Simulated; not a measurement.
Predict the output of the script below (unnamed code's Python interface).

The script, `plan.py`:
```python
import warnings

import dft as az

warnings.simplefilter('ignore', az.DeckWarning)

system = (
    az.Lattice.of([3.85, 0.0, 0.0], [-1.925, 3.334198, 0.0], [0.0, 0.0, 24.68])
    .atom('Zn', [0.0, 0.0, 0.406])
    .atom('Zn', [0.0, 0.0, 0.906])
    .atom('In', [1 / 3, 2 / 3, 0.094])
    .atom('In', [2 / 3, 1 / 3, 0.594])
    .atom('In', [2 / 3, 1 / 3, 0.25])
    .atom('In', [1 / 3, 2 / 3, 0.75])
    .atom('S', [2 / 3, 1 / 3, 0.438])
    .atom('S', [1 / 3, 2 / 3, 0.938])
    .atom('S', [0.0, 0.0, 0.0625])
    .atom('S', [0.0, 0.0, 0.5625])
    .atom('S', [1 / 3, 2 / 3, 0.194])
    .atom('S', [2 / 3, 1 / 3, 0.694])
    .atom('S', [0.0, 0.0, 0.306])
    .atom('S', [0.0, 0.0, 0.806])
)

setup = (
    system.calculation()
    .functional('lda')
    .pseudopotentials('paw')
    .kpoints(mesh=(5, 5, 1))
    .occupations('fixed')
)
session = setup.session()
print('features:', ', '.join(session.active_features))
print('SCF threshold (eV):', session.dr2_threshold)
planned = session.plan(dry_run=True)
told = planned.describe()
for name in ('ecut_ev', 'ecutrho_ev', 'n_bands', 'nominal_top_band', 'n_pw_range', 'fft_dense', 'fft_smooth', 'n_sym_ops', 'cell_volume_ang3'):
    print(f'{name:18s} {told[name]}')
for notice in planned.prep()['deck_notices']:
    print('resolved:', notice['kind'])
```

Output of `python plan.py`:
```text
features: AnyPaw, Paw, LdaXc, StepOccupations
SCF threshold (eV): 1e-07
ecut_ev            420.0
ecutrho_ev         1680.0
n_bands            76
nominal_top_band   62
n_pw_range         [6164, 6235]
fft_dense          [27, 27, 180]
fft_smooth         [25, 25, 180]
n_sym_ops          12
cell_volume_ang3   316.80882556400053
resolved: structure_snapped_to_symmetry_deviation_below_warning_threshold
resolved: cutoff_auto_derived
resolved: cutoff_auto_derived
resolved: n_bands_auto_derived
resolved: mixing_algorithm_auto_resolved
resolved: check_enabled
```

 Fixed occupations are right only where the crystal has a gap.

Time and hardware: the run behind this (14 atoms in its input) took 0.6 s of wall time on one thread of Arm Neoverse V2. The host was shared, and the program was a development build.
